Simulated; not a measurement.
The cell comes from COD entry 1522858, which wasn't checked; take it as a given geometry.

Input and log of a run on ZrPt3: DFT, LDA, all-electron LAPW, scalar-relativistic.

Command: `dft run input.yaml --threads 1 --pin off --max-ram 4096MiB --backend cpu --events-out ev --progress --plain --runs-dir out` The run took 3.9 min on 1 thread of Arm Neoverse V1, with other jobs on the host, peak memory 0.71 GiB.

```yaml
crystal:
  lattice:
    - [3.99, 0.0, 0.0]
    - [0.0, 3.99, 0.0]
    - [0.0, 0.0, 3.99]
  atoms:
    - { symbol: Zr, position: [0.0, 0.0, 0.0] }
    - { symbol: Pt, position: [0.0, 0.5, 0.5] }
    - { symbol: Pt, position: [0.5, 0.0, 0.5] }
    - { symbol: Pt, position: [0.5, 0.5, 0.0] }
kpoints:
  mp_grid: { grid: [9, 9, 9] }
  band_path:
    path:
      - [0.0, 0.0, 0.0]
      - [0.0, 0.5, 0.0]
      - [0.5, 0.5, 0.0]
      - [0.0, 0.0, 0.0]
      - [0.5, 0.5, 0.5]
      - [0.0, 0.5, 0.0]
      - [0.5, 0.5, 0.5]
      - [0.5, 0.5, 0.0]
    npoints: 14
scf:
  occupations: { method: fermi_dirac, width: 0.08 }
hamiltonian:
  xc: lda
  pseudopotentials: { kind: all_electron, lapw: { basis_error: 0.001 } }
output:
  forces: true
  stress: true
  eigenvalues: true
  fatbands: true
  populations: true
  dos: { projected: true, de: 0.2, e_range: [-14, 8] }
```

Output:

```
Zr: projections on atomic orbitals take those of the free atom 1s2 2s2 2p6 3s2 3p6 3d10 4s2 4p6 4d2 5s2, of charge +0.00 (hamiltonian.pseudopotentials.projection_atoms)
Pt: projections on atomic orbitals take those of the free atom 1s2 2s2 2p6 3s2 3p6 3d10 4s2 4p6 4d10 4f14 5s2 5p6 5d9 6s1, of charge +0.00 (hamiltonian.pseudopotentials.projection_atoms)
LAPW: plane waves up to 8.252 Å⁻¹, error target 1.0e-3 eV per atom; small_component_spin mean_spin; Zr in spheres of 1.411 Å, 28 of its electrons in bands, Dirac shells []; Pt in spheres of 1.411 Å, 42 of its electrons in bands, Dirac shells []
Engine: dft
Pseudopotentials: kind: all_electron
Pseudopotential: Zr, LAPW, valence charge 28, Koelling and Harmon's equation, gaussian nucleus
Pseudopotential: Pt, LAPW, valence charge 42, Koelling and Harmon's equation, gaussian nucleus
Functional definition: SPW92
  exchange = slater_x
  correlation = pw_c
Crystal: 4 atoms, lattice volume = 63.521 Å³
Basis set: ecut = 259.4282083775098 eV, 619 PW (Γ), exchange–correlation at level 2
Bands: 93, of which v1, the nominal top of the filled ones, is band 77 counted from 1 (76 counted from 0)
Symmetry: 48 space group operations
Space group: Pm-3m (ITA 221), of the structure as read, at distance tolerance 4.0e-5 Å
k-points: 35 of 729
Non-local potential: Zr, projectors of the file, none
Non-local potential: Pt, projectors of the file, none
Initial density: superposition of atomic densities (chi_scale 0.1, normalization cell, long waves kept (reshape's long-wave potential 0.00 eV rms))
Initial wavefunctions: plane waves of lowest kinetic energy (no species holds an atomic orbital)
Functional: x = slater, c = lda
iter 1 solved again at ethr=1.32e-3 eV; its pass at ethr=1.00e-1 eV (dr2=2.03e0 eV) is discarded
SCF iter   1: F=—  HF=-1599865.744849 eV  |F-HF|=—  |Δ(HF+E_count)|=         —  Δρ=4.40e-2  dr2=2.03e0  ethr=1.32e-3  ⟨swp⟩=2.1  Hψ=19724  notcnv=0
preconditioner: auto → Kerker (q_TF=auto, 3.162 Å⁻¹)  [metal: Δε(μ)=0.054 eV  Ē_g=15.257 eV  σ=0.080 eV  W_gap=0.16  n_scr=32 (ndim 8)  ℏωp=29.5 eV  f_vac=0.000  D(μ)=1.26/eV (n_scr^D=6)]
SCF iter   2: F=—  HF=-1599864.656600 eV  |F-HF|=—  |Δ(HF+E_count)|=    1.09e0  Δρ=3.05e-2  dr2=1.28e0  ethr=1.32e-3  ⟨swp⟩=2.7  Hψ=9603  notcnv=0
preconditioner: auto → Resta (q_TF=auto, 3.162 Å⁻¹)  ε∞=4.5  [insulator: Δε(μ)=0.246 eV  Ē_g=15.800 eV  σ=0.080 eV  W_gap=0.64  n_scr=32 (ndim 8)  ℏωp=29.5 eV  f_vac=0.000  D(μ)=0.54/eV (n_scr^D=0)  ε∞_Penn≈4.5]
iter 3 solved again at ethr=5.04e-5 eV; its pass at ethr=8.33e-4 eV (dr2=7.76e-2 eV) is discarded
SCF iter   3: F=—  HF=-1599863.665461 eV  |F-HF|=—  |Δ(HF+E_count)|=   9.91e-1  Δρ=1.09e-2  dr2=7.76e-2  ethr=5.04e-5  ⟨swp⟩=2.0  Hψ=16204  notcnv=0
SCF iter   4: F=—  HF=-1599863.622999 eV  |F-HF|=—  |Δ(HF+E_count)|=         —  Δρ=3.29e-3  dr2=9.87e-3  ethr=5.04e-5  ⟨swp⟩=2.0  Hψ=9562  notcnv=0
the basis was enlarged: its passes take 925.4 KiB over the memory plan, 1 of 1 planned eigensolver slots
SCF iter   5: F=—  HF=-1599863.619755 eV  |F-HF|=—  |Δ(HF+E_count)|=   3.24e-3  Δρ=2.28e-3  dr2=3.85e-3  ethr=6.41e-6  ⟨swp⟩=2.0  Hψ=9570  notcnv=0
SCF iter   6: F=—  HF=-1599863.619446 eV  |F-HF|=—  |Δ(HF+E_count)|=   3.09e-4  Δρ=7.09e-4  dr2=5.40e-4  ethr=2.50e-6  ⟨swp⟩=2.0  Hψ=9572  notcnv=0
SCF iter   7: F=—  HF=-1599863.619338 eV  |F-HF|=—  |Δ(HF+E_count)|=   1.08e-4  Δρ=2.45e-4  dr2=7.24e-5  ethr=3.51e-7  ⟨swp⟩=2.1  Hψ=9575  notcnv=0
SCF iter   8: F=—  HF=-1599863.619323 eV  |F-HF|=—  |Δ(HF+E_count)|=   1.51e-5  Δρ=5.70e-5  dr2=1.59e-6  ethr=4.70e-8  ⟨swp⟩=2.0  Hψ=9573  notcnv=0
SCF iter   9: F=—  HF=-1599863.619322 eV  |F-HF|=—  |Δ(HF+E_count)|=   7.31e-7  Δρ=2.15e-5  dr2=7.20e-7  ethr=1.03e-9  ⟨swp⟩=2.0  Hψ=9572  notcnv=0
SCF iter  10: F=—  HF=-1599863.619322 eV  |F-HF|=—  |Δ(HF+E_count)|=   1.54e-7  Δρ=8.49e-6  dr2=1.26e-7  ethr=4.67e-10  ⟨swp⟩=2.0  Hψ=9573  notcnv=0
SCF iter  11: F=-1599863.619322 eV  HF=-1599863.619322 eV  |F-HF|=1.63e-9  |Δ(HF+E_count)|=   3.26e-8  Δρ=1.09e-6  dr2=1.50e-9  ethr=8.16e-11  ⟨swp⟩=2.0  Hψ=9573  notcnv=0
SCF 1 converged in 11 iterations: F = -1599863.619322 eV  dr2 = 1.50e-9
NSCF: frozen V_eff on 99 k-points
SCF converged after 11 iterations
Free energy (F): -1599863.619322 eV
Harris-Foulkes:  -1599863.619322 eV  (|F-HF|=1.63e-9)
Internal energy: -1599863.605489 eV  (E = F + TS)
E sigma→0 (E₀):  -1599863.612406 eV
Entropy (-TS):   -0.013832 eV (-3.458 meV/atom)
Fermi energy:    27.066420 eV
--- Per-component energies (eV) ---
  E_band       = -13351.508767
  E_kinetic    = 1806262.808887
  E_xc         = -31247.326018
  E_electrostatic = -3374879.088358  (all electrons and nuclei)
  E_smearing   = -0.013832  (= −TS)
  E_closure    = 0.000000  (closes the sum)
  E_atoms      = -1599828.590237  (free atoms, spherical and without spin; not in F)
  Σ components = -1599863.619322   (vs F -1599863.619322, Δ=0.00e0)
  Basis errors (estimates in eV, not in F): energy 1.9e-4 per atom: plane waves 1.5e-4 (7.5e-5 summed), levels above the bands 1.7e-71, relativity 9.7e-9, radial functions 3.6e-5, core shells 5.6e-7; eigenvalues (radial functions only) 3.6e-6; not estimated: angular momenta, meshes, grids; target (lapw.basis_error) 1.0e-3; muffin-tin radii Zr 1.411 Å, Pt 1.411 Å
--- Forces (eV/Å), atoms counted from 1 ---
  atom   1  Zr     0.00000000     0.00000000    -0.00000000
  atom   2  Pt     0.00000000    -0.00000000     0.00000000
  atom   3  Pt    -0.00000000    -0.00000000     0.00000000
  atom   4  Pt    -0.00000000     0.00000000     0.00000000
  max |Σ_I F_I| component: 1.81e-31 eV/Å
--- Stress (GPa, compression-positive) ---
       -3.548497      -0.000000       0.000000
       -0.000000      -3.548497       0.000000
        0.000000       0.000000      -3.548497
  P = ⅓ Tr σ = -3.5485 GPa (-35.485 kbar)
--- Band table (eV; the first three rows and the last of 35) ---
  k-point 0: bands = ["-285.2147", "-285.2147", "-285.2147", "-276.6982", "-276.6982", "-276.6982", "-276.6947", "-276.6947", "-276.6947", "-276.6666", "-276.6666", "-276.6666", "-276.6666", "-276.6666", "-276.6666", "-276.6217", "-276.6217", "-276.6217", "-143.0368", "-143.0368", "-143.0293", "-143.0293", "-143.0293", "-72.3275", "-72.3018", "-72.3018", "-40.9120", "-40.9120", "-40.9120", "-40.9115", "-40.9115", "-40.9115", "-40.8985", "-40.8985", "-40.8985", "-40.8975", "-40.8960", "-40.8960", "-40.8597", "-40.8597", "-40.8597", "-40.8593", "-40.8593", "-40.8593", "-40.8418", "-40.8418", "-40.8418", "-26.5818", "-26.5818", "-26.5818", "-26.4505", "-26.4505", "-26.4505", "-26.2966", "-26.2966", "-26.2966", "-22.7566", "-0.8490", "-0.8490", "-0.8490", "16.8778", "19.5398", "19.5398", "19.8200", "20.1045", "20.1045", "20.1045", "22.9891", "22.9891", "22.9891", "24.9153", "24.9153", "25.9342", "26.4982", "26.4982", "26.4982", "28.5274", "28.5274", "28.5274", "29.1744", "29.1744", "30.8446", "30.8446", "30.8446", "35.7110", "35.7110", "36.2476", "36.2476", "36.2476", "38.8444", "39.0393", "39.0393", "39.0393"]
  k-point 1: bands = ["-285.2147", "-285.2147", "-285.2147", "-276.6982", "-276.6982", "-276.6982", "-276.6947", "-276.6947", "-276.6947", "-276.6666", "-276.6666", "-276.6666", "-276.6666", "-276.6666", "-276.6666", "-276.6217", "-276.6217", "-276.6217", "-143.0368", "-143.0368", "-143.0293", "-143.0293", "-143.0293", "-72.3268", "-72.3024", "-72.3018", "-40.9120", "-40.9120", "-40.9120", "-40.9115", "-40.9115", "-40.9115", "-40.8985", "-40.8985", "-40.8985", "-40.8975", "-40.8960", "-40.8960", "-40.8597", "-40.8597", "-40.8597", "-40.8593", "-40.8593", "-40.8593", "-40.8418", "-40.8418", "-40.8418", "-26.5773", "-26.5773", "-26.5754", "-26.4517", "-26.4517", "-26.4508", "-26.3048", "-26.2999", "-26.2999", "-22.7547", "-0.8623", "-0.8510", "-0.8510", "17.0459", "19.6313", "19.6722", "19.9191", "20.1677", "20.2121", "20.2121", "22.8873", "23.0582", "23.0582", "24.7897", "24.9312", "25.7947", "25.9341", "25.9341", "26.4986", "27.4822", "28.6014", "28.6014", "29.0766", "29.4615", "30.8197", "31.0964", "31.0964", "34.4201", "36.2191", "36.5282", "36.5282", "37.6445", "38.5807", "39.1662", "39.1662", "39.2767"]
  k-point 2: bands = ["-285.2147", "-285.2147", "-285.2147", "-276.6982", "-276.6982", "-276.6982", "-276.6947", "-276.6947", "-276.6947", "-276.6666", "-276.6666", "-276.6666", "-276.6666", "-276.6666", "-276.6666", "-276.6217", "-276.6217", "-276.6217", "-143.0368", "-143.0368", "-143.0293", "-143.0293", "-143.0293", "-72.3249", "-72.3044", "-72.3018", "-40.9120", "-40.9120", "-40.9120", "-40.9116", "-40.9116", "-40.9115", "-40.8985", "-40.8985", "-40.8985", "-40.8974", "-40.8961", "-40.8960", "-40.8597", "-40.8597", "-40.8597", "-40.8593", "-40.8593", "-40.8593", "-40.8418", "-40.8418", "-40.8418", "-26.5649", "-26.5649", "-26.5571", "-26.4557", "-26.4557", "-26.4516", "-26.3275", "-26.3086", "-26.3086", "-22.7499", "-0.8956", "-0.8561", "-0.8561", "17.5319", "19.8574", "20.0503", "20.2003", "20.3506", "20.5307", "20.5307", "22.6079", "23.2391", "23.2391", "24.4366", "24.8997", "24.8997", "24.9420", "25.4069", "25.8793", "26.4997", "28.2106", "28.2106", "28.8167", "29.2896", "30.7617", "32.0355", "32.0355", "33.2821", "36.7549", "36.8785", "36.8785", "38.4141", "39.0039", "39.7752", "39.7752", "40.1730"]
  k-point 34: bands = ["-285.2147", "-285.2147", "-285.2147", "-276.6982", "-276.6982", "-276.6982", "-276.6947", "-276.6947", "-276.6947", "-276.6666", "-276.6666", "-276.6666", "-276.6666", "-276.6666", "-276.6666", "-276.6217", "-276.6217", "-276.6217", "-143.0368", "-143.0368", "-143.0293", "-143.0293", "-143.0293", "-72.3108", "-72.3100", "-72.3100", "-40.9121", "-40.9121", "-40.9121", "-40.9115", "-40.9115", "-40.9115", "-40.8994", "-40.8994", "-40.8966", "-40.8965", "-40.8965", "-40.8965", "-40.8606", "-40.8606", "-40.8606", "-40.8584", "-40.8584", "-40.8584", "-40.8427", "-40.8413", "-40.8413", "-26.6073", "-26.5848", "-26.5840", "-26.5840", "-26.3619", "-26.3619", "-26.3608", "-26.2811", "-26.2811", "-22.7477", "-0.9006", "-0.8966", "-0.8966", "19.3181", "19.3990", "19.3990", "20.2149", "22.2833", "22.2833", "22.3977", "22.9171", "23.0657", "23.0657", "23.4662", "23.4662", "25.1430", "25.4123", "25.4123", "26.0385", "26.3637", "27.0662", "27.0662", "28.3783", "28.3783", "28.9194", "30.1540", "30.1540", "33.9517", "33.9517", "34.2861", "36.7224", "39.4818", "39.4818", "39.4989", "39.8665", "42.9322"]
--- Löwdin populations: 4 sites ---
  site symbol       q [e]
     0     Zr     39.9274
     1     Pt     77.8539
     2     Pt     77.8539
     3     Pt     77.8539
  spilling = 0.001864 (of n_electrons = 274.000000)
```
